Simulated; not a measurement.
# BaTe: the effect of functional

The system is BaTe.

```
CELL_PARAMETERS angstrom
0.00000 3.47688 3.47688
3.47688 0.00000 3.47688
3.47688 3.47688 0.00000
ATOMIC_POSITIONS crystal
Ba 0.00000 0.00000 0.00000
Te 0.50000 0.50000 0.50000
```

The cell isn't the ideal one: volume scaled by 1.06.

Alike in all runs:

| Quantity | Value |
| --- | --- |
| Program | unnamed code |
| Task | single point |
| Potentials or basis | all-electron LAPW, scalar-relativistic |
| Basis error allowed | 0.001 eV/atom |
| k mesh | 7 × 7 × 7 |
| Occupations | fermi-dirac, width 0.05 eV |
| Spin | no spin polarisation |

```csv
functional,cutoff,gap on the mesh (eV),pressure (GPa)
LDA,129 eV (chosen from the basis error),1.49,-1.2
PBEsol,130 eV (chosen from the basis error),?,?
r2SCAN,129 eV (chosen from the basis error),1.96,1.6
```

What does the run with functional PBEsol give?

gap on the mesh 1.52 eV; pressure -0.2 GPa.

Caveats: spin-orbit coupling is left out, which moves the levels of the heavy elements; an odd mesh through Γ misses points on the zone boundary, where band edges often lie.

Wall times with 2 atoms in the input: PBEsol single point, 3.5 s; LDA single point, 3.6 s; r2SCAN single point, 4.2 s. They ran on one thread of Intel Xeon 6975P-C (Granite Rapids). This isn't a like-for-like benchmark. The hosts were shared, and the program was a development build.
